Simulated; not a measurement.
**SiO2 (R32), an elastic constant from a strain scan**

Method: DFT r2SCAN, scalar-relativistic, plane waves, PAW. The runs took a 500 eV cutoff, a Γ-centred 6×6×6 mesh and Gaussian smearing (0.05 eV). No spin polarisation. Energies are free energies at this smearing, counted from the undisturbed cell; pressure is positive in compression.

The starting cell (relaxed at this level; this form isn't the usual structure):

```
CELL_PARAMETERS angstrom
3.97848 2.29698 2.61617
-3.97848 2.29698 2.61617
0.00000 -4.59395 2.61617
ATOMIC_POSITIONS crystal
Si 0.71533 0.28467 0.50000
Si 0.50000 0.71533 0.28467
Si 0.28467 0.50000 0.71533
O 0.30958 0.69042 0.50000
O 0.50000 0.30958 0.69042
O 0.69042 0.50000 0.30958
O 0.00000 0.33396 0.66604
O 0.66604 0.00000 0.33396
O 0.33396 0.66604 0.00000
```

The cell is strained by ε times the Voigt pattern (0, 1, 0, 0, 0, 0) (xx, yy, zz, yz, xz, xy; engineering shear) with fractional coordinates fixed. The cell holds 9 atoms in V0 = 143.45 Å³. The stress column is τ = (1/V0) dE/dε, got from the stress tensor σ (compression positive) at each point as −det(1 + εP) σ : P(1 + εP)⁻¹, with P the pattern as a tensor.

| ε | ΔE (meV/atom) | τ (GPa) |
| --- | --- | --- |
| -0.0400 | 26.770 | -13.999 |
| -0.0200 | 6.433 | -6.590 |
| 0.0000 | 0.000 | -0.007 |
| 0.0100 | 1.504 | 2.999 |
| 0.0300 | 13.044 | 8.489 |
| 0.0400 | ? | ? |

Problem. Which combination of elastic constants does this scan measure, and how large is it?

Solution. For small ε, τ = τ0 + Kε with K = pᵀCp, which for this pattern is C22 in the Cartesian frame shown. The parabola through τ at ε = -0.0200, 0 and 0.0100 has slope K = 310 GPa at zero. The energies per cell, E = NΔE, of the same two points give K = 2[E(ε₊)/ε₊ − E(ε₋)/ε₋]/[(ε₊ − ε₋)V0] = 316 GPa, in agreement. These are clamped-ion values.

Problem. Predict the withheld row at ε = 0.0400 from the harmonic law, and compare.

Solution. ΔE = V0(τ0 ε + Kε²/2)/N = 24.654 meV/atom and τ = 12.40 GPa. The calculation gives 22.743 meV/atom and 10.99 GPa: the energy lies 8 % below the harmonic value, as bonds soften when stretched.

Forces appear on the atoms along this scan, and letting them relax would lower the energy and soften the response.

Timing: 6 of the runs behind this (r2SCAN single point; inputs of 9 atoms) needed 7.3 to 40 s of wall time each (median 28 s), on 2 threads of AMD EPYC 9R45 (Zen 5) or Arm Neoverse V2. Launch command: `dft run input.yaml --threads 2 --pin off --max-ram 5120MiB --backend cpu --events-out ev --progress --plain --runs-dir out`. The hosts were shared, and the program was a development build.
